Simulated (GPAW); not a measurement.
## HgS: single point with PBE

The system is HgS.

```xyz
2
Lattice="0.0000 2.7908 2.7908 2.7908 0.0000 2.7908 2.7908 2.7908 0.0000" Properties=species:S:1:pos:R:3 pbc="T T T"
Hg    0.0177   -0.0342   -0.0201
S     2.7819    2.8129    2.7833
```

The cell comes from a database or a generator and needn't be the stable form of this composition.

The cell isn't the ideal one: atoms moved at random, drawn with an rms of 0.05 Å.

- Program: GPAW 26.7.0
- Task: single point
- Functional: PBE
- Potentials or basis: GPAW PAW data sets (gpaw-data 1.2.1)
- Cutoff: 600 eV
- Basis: pw
- k mesh: 8 × 8 × 8
- Occupations: fermi-dirac, width 0.05 eV
- Spin: no spin polarisation
- Maxiter: 150

- Pressure: -0.1 GPa
- Largest force: 0.104 eV/Å
- Band gap on the k mesh: none (metal or under the smearing width)

Forces in eV/Å, atoms in the order of the input:
```
Hg  -0.042  0.093  0.020
S    0.042 -0.093 -0.020
```

Stress tensor (GPa, compression positive):
```
-0.19  0.02  0.00
 0.02 -0.02 -0.01
 0.00 -0.01 -0.23
```

Levels at points of the mesh, in eV from the Fermi level:
```tsv
k point	band 10	band 11	band 12	band 13	band 14
(0.00, 0.00, 0.00)	-1.22	-1.22	-1.21	-0.75	9.48
(0.00, 0.00, 0.50)	-4.84	0.10	0.10	3.19	4.87
(0.00, 0.50, 0.00)	-4.84	0.10	0.11	3.18	4.88
(0.00, 0.50, 0.50)	-4.31	-2.44	-2.43	-1.44	6.67
(0.50, 0.00, 0.00)	-4.83	0.11	0.11	3.18	4.88
(0.50, 0.00, 0.50)	-4.32	-2.44	-2.44	-1.44	6.69
(0.50, 0.50, 0.00)	-4.31	-2.44	-2.43	-1.44	6.67
(0.50, 0.50, 0.50)	-4.84	0.10	0.11	3.19	4.87
```

It took 94 s on 1 thread of Intel(R) Xeon(R) CPU @ 2.60GHz (Ice Lake), on a shared host, peak memory 0.33 GiB.

Spin-orbit coupling is left out, which matters for the levels of Hg.
